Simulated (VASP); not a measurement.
Wanted: the native input for a VASP 6.6.1 run.

```yaml
Task: electron localisation function
Functional: PBE
Potentials_or_basis: VASP PAW PBE potentials, release 64 (W_sv, O)
Cutoff: 520 eV
k_mesh: 7 × 7 × 7
Occupations: gaussian, width 0.02 eV
Spin: no spin polarisation
Further_INCAR_settings: ALGO = Normal; EDIFF = 1e-07
```

The structure of WO3 lies in POSCAR:

```
WO3
1.0
    3.8062047500      0.0000000000      0.0000000000
    0.0000000000      3.8062047500      0.0000000000
    0.0000000000      0.0000000000      3.8062047500
W O
1 3
Direct
    0.0000000000      0.0000000000      0.0000000000
    0.5000000000      0.0000000000      0.0000000000
    0.0000000000      0.5000000000      0.0000000000
    0.0000000000      0.0000000000      0.5000000000
```

The cell comes from a database or a generator and needn't be the stable form of this composition.

The input as run:

INCAR

```
PREC = Accurate ; ENCUT = 520
EDIFF = 1E-7 ; ISMEAR = 0
SIGMA = 0.02 ; LREAL = False
LASPH = True ; NELM = 80
ALGO = Normal ; ISIF = 2
LWAVE = False ; LCHARG = True
GGA = PE ; LELF = True
```

KPOINTS

```
regular mesh
0
Gamma
  7 7 7
```

Potentials or basis: VASP PAW PBE potentials, release 64 (W_sv, O).

Run with:

```sh
$ cat potpaw_PBE.64/W_sv/POTCAR potpaw_PBE.64/O/POTCAR > POTCAR
$ mpirun -np 1 vasp_std > vasp.out
```

It gave:

The pressure is 5.4 GPa and the band gap on the k mesh is 0.69 eV, indirect (least direct gap 1.69 eV).

Caveat: spin-orbit coupling is left out, which moves the levels of the heavy elements; an odd mesh through Γ misses points on the zone boundary, where band edges often lie.

Wall time 16 s on 1 thread of Intel(R) Xeon(R) Platinum 8259CL CPU @ 2.50GHz (Skylake/Cascade Lake), on a shared host, peak memory 0.16 GiB.
